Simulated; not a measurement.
# Ta2O5 (P1): settings compared, part 2 of 3

Earlier steps stand in the parts before.

## (4) Relaxation of cell and atoms, PBEsol

Contents of input.yaml:

```yaml
crystal:
  lattice:
    - [3.4007806779, 0.0, 0.0]
    - [-0.0080609508, 3.8602487442, 0.0]
    - [-0.6998625593, -0.108290223, 8.1817118196]
  atoms:
    - { symbol: Ta, position: [0.511287, 0.996231, 0.538261] }
    - { symbol: Ta, position: [0.907262, 0.008562, 0.980151] }
    - { symbol: O, position: [0.580289, 0.000344, 0.773994] }
    - { symbol: O, position: [0.982889, 0.986187, 0.430121] }
    - { symbol: O, position: [0.472474, 0.00858, 0.101431] }
    - { symbol: O, position: [0.493677, 0.493482, 0.54791] }
    - { symbol: O, position: [0.992122, 0.506614, 0.958132] }
hamiltonian:
  xc: pbesol
  pseudopotentials: { kind: paw }
kpoints:
  mp_grid: { grid: [8, 7, 4] }
scf:
  occupations: { method: fermi_dirac, width: 0.05 }
output:
  forces: true
  stress: true
  eigenvalues: true
  write_density: true
  write_potential: true
  elf: true
  volumetric_format: npy
relax:
  f_tol: 0.01
  max_steps: 40
  cell: { stress_tol: 0.05 }
```

Potentials or basis: built-in PAW.

On the command line:

```sh
$ dft run input.yaml --threads 4 --pin off --max-ram 11264MiB --backend cpu --events-out ev --progress --plain --runs-dir out
```

The program printed:

```text
Warning: RAYON_NUM_THREADS=4 ignored (pool sized by the plan → 4); use --threads N
Engine: dft, x86_64-unknown-linux-gnu
Pseudopotentials: kind: paw
Pseudopotential: Ta, paw, valence charge 13, recommended cutoff 420 eV (normal), Ta.paw
Pseudopotential: O, paw, valence charge 6, recommended cutoff 420 eV (normal), O.paw
Functional definition: PBEsol
  exchange = pbesol_x
  correlation = pbesol_c
Crystal: 7 atoms, lattice volume = 107.408 Å³
Basis set: ecut = 420 eV, 2121 PW (Γ), exchange–correlation on 48×54×120 points (8 copies of the dense FFT grid, shifted against one another)
Bands: 35, of which v1, the nominal top of the filled ones, is band 28 counted from 1 (27 counted from 0)
Symmetry: 1 space group operations
Space group: P1 (ITA 1), of the structure as read, at distance tolerance 4.8e-5 Å
k-points: 114 of 224 (time reversal used)
[... 394 lines left out ...]
       -0.003377      -0.019541      -0.002308
       -0.025252      -0.002308       0.005054
  P = ⅓ Tr σ = -0.0123 GPa (-0.123 kbar)
--- Band table (eV; the first three rows and the last of 114) ---
  k-point 0: bands = ["-60.6442", "-60.6352", "-27.4667", "-27.2824", "-27.2176", "-27.2086", "-27.1102", "-27.0895", "-11.4278", "-10.6212", "-9.9287", "-9.8500", "-9.8360", "1.9243", "1.9445", "1.9989", "3.7054", "3.8528", "4.4202", "4.5879", "4.8909", "5.2211", "5.4466", "5.8882", "6.0723", "6.1777", "6.3221", "6.4011", "9.3225", "9.6646", "9.9041", "11.3663", "11.4429", "12.3114", "12.8850"]
  k-point 1: bands = ["-60.6440", "-60.6354", "-27.4359", "-27.2841", "-27.2414", "-27.2158", "-27.1086", "-27.0909", "-11.3457", "-10.6266", "-10.0367", "-9.9082", "-9.7516", "1.2329", "1.9034", "2.8585", "3.7659", "4.0876", "4.3326", "4.3994", "4.7951", "5.2655", "5.5716", "5.9488", "6.0667", "6.0760", "6.2695", "6.3201", "9.2703", "9.7246", "9.8559", "11.2899", "11.5739", "12.7741", "12.8149"]
  k-point 2: bands = ["-60.6438", "-60.6356", "-27.3874", "-27.2920", "-27.2857", "-27.2141", "-27.1067", "-27.0927", "-11.2494", "-10.6346", "-10.1557", "-9.9057", "-9.7284", "0.9835", "1.8202", "3.4472", "3.8305", "4.0774", "4.2813", "4.4877", "4.5237", "5.3110", "5.7591", "5.8898", "6.0568", "6.0816", "6.1695", "6.2312", "9.2265", "9.7777", "9.8138", "11.2061", "11.7019", "12.7518", "12.8372"]
  k-point 113: bands = ["-60.6383", "-60.6379", "-27.4540", "-27.4213", "-27.2804", "-27.2284", "-27.2092", "-27.2055", "-10.3044", "-9.9384", "-9.6130", "-8.5028", "-8.4894", "1.1061", "1.2063", "1.5646", "1.5750", "1.9092", "2.0176", "2.1601", "2.9017", "3.1926", "4.2219", "4.5521", "4.6954", "6.3655", "6.8531", "6.9311", "10.3631", "11.9567", "12.4762", "13.0150", "13.4706", "13.5642", "14.0916"]
--- Relaxed structure (23 steps of the walk, 21 accepted, 3 SCFs on fresh bases) ---
  F+E_penalty+E_count = -22424.56566238 eV   max|allowed force component| = 2.125e-3 eV/Å   (the final SCF, on the basis selected at the relaxed cell)
  cell:  # Å, volume = 96.4766 Å³
    - [3.8288573132023727, 0.004916451726621296, -0.27130988335904865]
    - [-0.0034949339413661035, 3.8699053704518382, 0.020969586390847422]
    - [-1.440841390731781, -0.06649166877216467, 6.612812073079173]
  atoms:
    - { symbol: Ta, position: [0.55902117148903, 0.9790046860979006, 0.46905315669259756] }
    - { symbol: Ta, position: [0.8523670876607286, 0.020998228873365048, 1.0537897434988195] }
    - { symbol: O, position: [0.7056788590893079, -6.139750027087804e-7, 0.7614267352055745] }
    - { symbol: O, position: [1.0199638179085349, 0.9988016089901476, 0.39104940367431357] }
    - { symbol: O, position: [0.39146442634561707, 0.001196480543210545, 0.1318028806257778] }
    - { symbol: O, position: [0.5547773103268108, 0.4937354519067258, 0.4627044651025165] }
    - { symbol: O, position: [0.8567273271799714, 0.5062641575636526, 1.0601736152004] }
```

It took 9 min on 4 threads of Intel Xeon at 2.50GHz (Skylake/Cascade Lake), shared host; peak memory 0.7 GiB.

Results:

* Free energy: -22424.5657 eV
* Relaxed volume: 13.78 Å³/atom
* Relaxed cell: a = 3.838 Å, b = 3.870 Å, c = 6.768 Å, α = 90.25°, β = 106.34°, γ = 90.00°
* Space group after relaxing (to 0.05 Å): C2/m (No. 12)
* Energy gained by relaxing: 167.4 meV/atom
* Ionic steps: 24
* Pressure after relaxing: 0.0 GPa
* Band gap on the k mesh: 2.28 eV, indirect (least direct gap 2.92 eV)

Forces on the atoms (eV/Å):
```
Ta   0.000 -0.001  0.001
Ta   0.000  0.001  0.000
O    0.000  0.000  0.000
O    0.001  0.000  0.002
O   -0.001  0.000 -0.002
O    0.001  0.001  0.000
O   -0.001 -0.001  0.000
```

The path:
```tsv
step	energy change (eV)	largest force (eV/Å)	volume (Å³)
1	0.0000	0.4311	107.41
2	-0.0799	0.1382	102.63
3	-0.0881	0.0894	102.48
4	-0.1539	0.2309	100.05
5	-0.3505	0.9103	96.99
6	-0.7208	1.5557	94.12
7	-0.9138	1.0835	94.30
8	-1.0100	0.5714	94.01
9	-1.0679	0.1329	95.65
10	-1.0772	0.0256	95.85
11	-1.0775	0.0061	95.89
12	-1.1557	0.0105	95.89
13	-1.1663	0.0556	96.35
14	-1.1668	0.0520	96.32
15	-1.1667	0.0128	96.36
16	-1.1668	0.0130	96.36
17	-1.1671	0.0185	96.36
18	-1.1670	0.0133	96.39
19	-1.1673	0.0170	96.38
20	-1.1675	0.0312	96.42
21	-1.1676	0.0012	96.43
22	-1.1714	0.0014	96.43
23	-1.1715	0.0023	96.48
24	-1.1718	0.0024	96.48
```

Final structure:
```yaml
crystal:
  lattice:
    - [3.82886, 0.00492, -0.27131]
    - [-0.00349, 3.86991, 0.02097]
    - [-1.44084, -0.06649, 6.61281]
  atoms:
    - { symbol: Ta, position: [0.55902, 0.97900, 0.46905] }
    - { symbol: Ta, position: [0.85237, 0.02100, 0.05379] }
    - { symbol: O, position: [0.70568, 0.00000, 0.76143] }
    - { symbol: O, position: [0.01996, 0.99880, 0.39105] }
    - { symbol: O, position: [0.39146, 0.00120, 0.13180] }
    - { symbol: O, position: [0.55478, 0.49374, 0.46270] }
    - { symbol: O, position: [0.85673, 0.50626, 0.06017] }
```

Levels at points of the mesh, in eV from the valence-band top:
```
             k point  band 24  band 25  band 26  band 27  band 28  band 29  band 30  band 31  band 32  band 33
  (0.00, 0.00, 0.00)    -1.06    -0.87    -0.77    -0.62    -0.54     2.38     2.72     2.96     4.42     4.50
 (0.00, 0.00, -0.50)    -1.05    -0.89    -0.86    -0.77    -0.71     2.28     2.83     2.87     4.26     4.76
 (-0.50, 0.00, 0.00)    -1.47    -1.10    -1.06    -0.91    -0.71     2.65     3.24     4.12     4.76     4.88
(-0.50, 0.00, -0.50)    -1.47    -1.11    -1.04    -0.91    -0.71     2.65     3.23     4.10     4.76     4.89
```

Caveat: odd divisions of the mesh miss points on the zone boundary, where band edges often lie, so the gap on the mesh can be too wide; the plane-wave basis is chosen anew once the cell has moved, so the energies of steps on either side of that aren't comparable; the pressure holds a Pulay correction of +0.7 GPa for the finite cutoff; spin-orbit coupling is left out, which moves the levels of the heavy elements; the PAW data sets come from PBE, with cores solved anew for the run's functional, which leaves a small shift of forces and pressure.

## (5) Relaxation of cell and atoms, r2SCAN

Edit input.yaml of step 4 so:

```diff
@@ -14,3 +14,3 @@
 hamiltonian:
-  xc: pbesol
+  xc: r2scan
   pseudopotentials: { kind: paw }
@@ -24,6 +24,2 @@
   eigenvalues: true
-  write_density: true
-  write_potential: true
-  elf: true
-  volumetric_format: npy
 relax:
```

Potentials or basis: built-in PAW.

On the command line:

```sh
$ dft run input.yaml --threads 4 --pin off --max-ram 11264MiB --backend cpu --events-out ev --progress --plain --runs-dir out
```

The program printed:

```text
Warning: RAYON_NUM_THREADS=4 ignored (pool sized by the plan → 4); use --threads N
[... 2 set-up lines as earlier in the session ...]
Pseudopotential: Ta, paw, valence charge 13, recommended cutoff 500 eV (meta_gga), Ta.paw
Pseudopotential: O, paw, valence charge 6, recommended cutoff 500 eV (meta_gga), O.paw
Functional definition: r2SCAN
  parameter k0 = 0.174
  parameter k1 = 0.065
  parameter a1 = 4.9479
  exchange = r2scan_x(k0 = k0, k1 = k1, a1 = a1)
  correlation = r2scan_c
Crystal: 7 atoms, lattice volume = 107.408 Å³
Basis set: ecut = 500 eV, 2713 PW (Γ), exchange–correlation on 100×120×240 points (64 copies of the dense FFT grid, shifted against one another)
[... 312 lines left out ...]
        0.006162      -0.001038       0.001139
       -0.001036       0.007530      -0.000658
        0.001139      -0.000656       0.012852
  P = ⅓ Tr σ = 0.0088 GPa (0.088 kbar)
--- Band table (eV; the first three rows and the last of 114) ---
  k-point 0: bands = ["-62.8047", "-62.7958", "-28.9094", "-28.7073", "-28.6476", "-28.6474", "-28.5561", "-28.5385", "-12.7934", "-12.0235", "-11.3324", "-11.2622", "-11.2373", "1.5566", "1.5826", "1.6833", "3.4324", "3.5144", "4.0630", "4.2323", "4.5473", "4.8606", "5.0965", "5.5368", "5.6893", "5.8362", "5.9373", "6.0182", "9.6514", "9.8956", "10.1677", "11.6525", "11.6638", "12.5165", "13.1143"]
  k-point 1: bands = ["-62.8044", "-62.7960", "-28.8761", "-28.7090", "-28.6831", "-28.6456", "-28.5546", "-28.5396", "-12.7137", "-12.0295", "-11.4515", "-11.2934", "-11.1637", "0.8590", "1.5893", "2.4924", "3.4821", "3.7444", "3.9814", "4.0647", "4.4499", "4.9024", "5.2231", "5.5910", "5.6925", "5.7280", "5.8906", "5.9462", "9.5660", "9.9928", "10.0965", "11.5697", "11.7858", "12.9629", "13.0746"]
  k-point 2: bands = ["-62.8042", "-62.7962", "-28.8196", "-28.7419", "-28.7107", "-28.6439", "-28.5526", "-28.5413", "-12.6202", "-12.0390", "-11.5644", "-11.2916", "-11.1401", "0.6038", "1.5074", "3.0609", "3.5242", "3.7668", "3.9576", "4.1311", "4.1852", "4.9448", "5.4224", "5.5416", "5.6807", "5.7007", "5.8078", "5.8668", "9.5047", "10.0325", "10.0689", "11.4691", "11.9195", "12.9547", "13.0396"]
  k-point 113: bands = ["-62.7987", "-62.7982", "-28.8947", "-28.8578", "-28.7246", "-28.6687", "-28.6634", "-28.6624", "-11.7160", "-11.3503", "-11.0553", "-9.9176", "-9.9053", "0.7772", "0.8700", "1.1903", "1.2051", "1.5070", "1.7425", "1.8914", "2.5995", "2.8889", "3.9103", "4.2350", "4.4235", "6.0567", "6.5323", "6.6061", "10.5213", "12.1205", "12.6357", "13.1912", "13.6507", "13.7389", "14.2679"]
--- Relaxed structure (17 steps of the walk, 15 accepted, 2 SCFs on fresh bases) ---
  F+E_penalty+E_count = -22740.09029219 eV   max|allowed force component| = 2.188e-3 eV/Å   (the final SCF, on the basis selected at the relaxed cell)
  cell:  # Å, volume = 96.6891 Å³
    - [3.826428528171252, 0.004854335598412993, -0.27466349944442164]
    - [-0.0035596853646795885, 3.878695547667934, 0.01796530730635825]
    - [-1.4484078234200368, -0.07310982039492242, 6.618391249071362]
  atoms:
    - { symbol: Ta, position: [0.5597942304219026, 0.9704453959290036, 0.4695366479803694] }
    - { symbol: Ta, position: [0.8516429971033233, 0.029553662500725636, 1.0533201503027705] }
    - { symbol: O, position: [0.7057266916143532, 5.890432305645857e-6, 0.76142856008061] }
    - { symbol: O, position: [1.0205750689727615, 0.9982589958819225, 0.3911053869995737] }
    - { symbol: O, position: [0.3908525033383137, 0.001737537997530848, 0.1317519666774268] }
    - { symbol: O, position: [0.5566084037274242, 0.49196801841450294, 0.4631316696985428] }
    - { symbol: O, position: [0.8548001048219204, 0.508030498844009, 1.0597256182607055] }
```

Run time: 13 min. Hardware: 4 threads of Intel Xeon at 2.50GHz (Skylake/Cascade Lake), shared host; peak memory 0.88 GiB.

What came out:

| Property | Result |
| --- | --- |
| Free energy | -22740.0903 eV |
| Relaxed volume | 13.81 Å³/atom |
| Relaxed cell | a = 3.836 Å, b = 3.879 Å, c = 6.775 Å, α = 90.35°, β = 106.45°, γ = 90.00° |
| Space group after relaxing (to 0.05 Å) | C2/m (No. 12) |
| Energy gained by relaxing | 174.0 meV/atom |
| Ionic steps | 17 |
| Pressure after relaxing | 0.0 GPa |
| Band gap on the k mesh | 2.88 eV, indirect (least direct gap 3.62 eV) |

Forces on the atoms (eV/Å):
```
Ta   0.000  0.001  0.002
Ta   0.000 -0.001 -0.002
O    0.000  0.000  0.000
O    0.000  0.000  0.000
O    0.000  0.000  0.000
O    0.000 -0.001 -0.001
O    0.000  0.001  0.001
```

Step by step:
| step | energy change (eV) | largest force (eV/Å) | volume (Å³) |
| --- | --- | --- | --- |
| 1 | 0.0000 | 0.4809 | 107.41 |
| 2 | -0.0847 | 0.1445 | 101.37 |
| 3 | -0.1123 | 0.2133 | 99.20 |
| 4 | -0.2421 | 0.5282 | 96.85 |
| 5 | -0.4836 | 1.3807 | 93.42 |
| 6 | -0.6420 | 1.8235 | 89.86 |
| 7 | -0.8501 | 1.3355 | 95.01 |
| 8 | -1.1171 | 0.7527 | 95.37 |
| 9 | -1.1468 | 1.0853 | 95.22 |
| 10 | -1.2064 | 0.2611 | 96.46 |
| 11 | -1.2144 | 0.1049 | 96.48 |
| 12 | -1.2166 | 0.0353 | 96.66 |
| 13 | -1.2167 | 0.0072 | 96.62 |
| 14 | -1.2181 | 0.0072 | 96.62 |
| 15 | -1.2183 | 0.0101 | 96.71 |
| 16 | -1.2183 | 0.0023 | 96.69 |
| 17 | -1.2183 | 0.0022 | 96.69 |

Final structure:
```cif
data_structure
_symmetry_space_group_name_H-M 'P 1'
_symmetry_Int_Tables_number 1
_cell_length_a 3.8363
_cell_length_b 3.8787
_cell_length_c 6.7754
_cell_angle_alpha 90.348
_cell_angle_beta 106.450
_cell_angle_gamma 89.999
_cell_volume 96.69
loop_
_atom_site_label
_atom_site_type_symbol
_atom_site_fract_x
_atom_site_fract_y
_atom_site_fract_z
_atom_site_occupancy
Ta1 Ta 0.55979 0.97045 0.46954 1
Ta2 Ta 0.85164 0.02955 0.05332 1
O1 O 0.70573 0.00001 0.76143 1
O2 O 0.02058 0.99826 0.39111 1
O3 O 0.39085 0.00174 0.13175 1
O4 O 0.55661 0.49197 0.46313 1
O5 O 0.85480 0.50803 0.05973 1
```

Levels at points of the mesh, in eV from the valence-band top:
```csv
k point,band 24,band 25,band 26,band 27,band 28,band 29,band 30,band 31,band 32,band 33
"(0.00, 0.00, 0.00)",-1.08,-0.93,-0.78,-0.68,-0.60,3.03,3.28,3.55,5.03,5.04
"(0.00, 0.00, -0.50)",-1.08,-0.94,-0.92,-0.81,-0.75,2.88,3.41,3.45,4.85,5.30
"(-0.50, 0.00, 0.00)",-1.49,-1.16,-1.08,-0.93,-0.74,3.23,3.73,4.64,5.26,5.32
"(-0.50, 0.00, -0.50)",-1.49,-1.16,-1.08,-0.93,-0.74,3.23,3.73,4.64,5.26,5.32
```

Caveat: odd divisions of the mesh miss points on the zone boundary, where band edges often lie, so the gap on the mesh can be too wide; the plane-wave basis is chosen anew once the cell has moved, so the energies of steps on either side of that aren't comparable; spin-orbit coupling is left out, which moves the levels of the heavy elements; the PAW data sets come from PBE, with cores solved anew for the run's functional, which leaves a small shift of forces and pressure. A k mesh can miss the band edges.

(Continued in part 3 of 3.)
